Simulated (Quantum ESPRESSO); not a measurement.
**SiC (Moissanite 3C) under changes of volume**

One of the cells (10.346 Å³/atom); the others are scaled copies at fixed shape and fractional positions:

```
Si C
1.0
     0.00000    2.17900    2.17900
     2.17900    0.00000    2.17900
     2.17900    2.17900    0.00000
Si C
1 1
Direct
  0.00000 0.00000 0.00000
  0.75000 0.75000 0.75000
```

| Item | Value |
| --- | --- |
| Program | Quantum ESPRESSO 7.5 |
| Functional | rev-vdW-DF2 |
| Potentials or basis | PseudoDojo 0.4.1 SR PBE standard |
| Cutoff | 1116 eV |
| Density cutoff | 4463 eV |
| k mesh | 10 × 10 × 10 |
| Occupations | fermi-dirac, width 0.05 eV |
| Spin | no spin polarisation |

```csv
volume (Å³/atom),energy over the lowest point (meV/atom),pressure (GPa),gap on the mesh (eV)
9.725,42.76,18.8,1.34
9.932,22.12,13.1,1.36
10.139,8.54,7.9,1.37
10.346,1.36,3.2,1.39
10.553,0.00,-1.1,1.41
10.760,3.92,-5.0,1.42
10.967,?,?,?
```

Problem. What does the run at 10.967 Å³/atom give?

Solution. Energy over the lowest point 12.63 meV/atom; pressure -8.5 GPa; gap on the mesh 1.43 eV.

Worked out: A Birch-Murnaghan fit of order 3 (a polynomial in V^(-2/3)) to the other rows has its minimum at 10.50 Å³/atom with B0 = V·E''(V) = 212 GPa and B' = 3.9. It gives 12.64 meV/atom at 10.967 Å³/atom, against the run's 12.63, and -dE/dV = -8.5 GPa, against -8.5. A straight line through the other rows of the gap, of slope 0.805 eV per unit of ln V, extrapolates to 1.44 eV, against the run's 1.43.

Energies are extrapolated to zero smearing.

Caveats: the potentials were made for another functional, which shifts forces and pressure.

A mesh can miss the band edges.

Run times: 7 timed runs behind this (rev-vdW-DF2 single point; inputs of 2 atoms) took 63 to 65 s of wall time each (median 64 s), on one thread of Arm Neoverse V2. Launch command: `OMP_NUM_THREADS=1 pw.x -in pw.in > pw.out`. The hosts were shared with other jobs, which can slow a run.
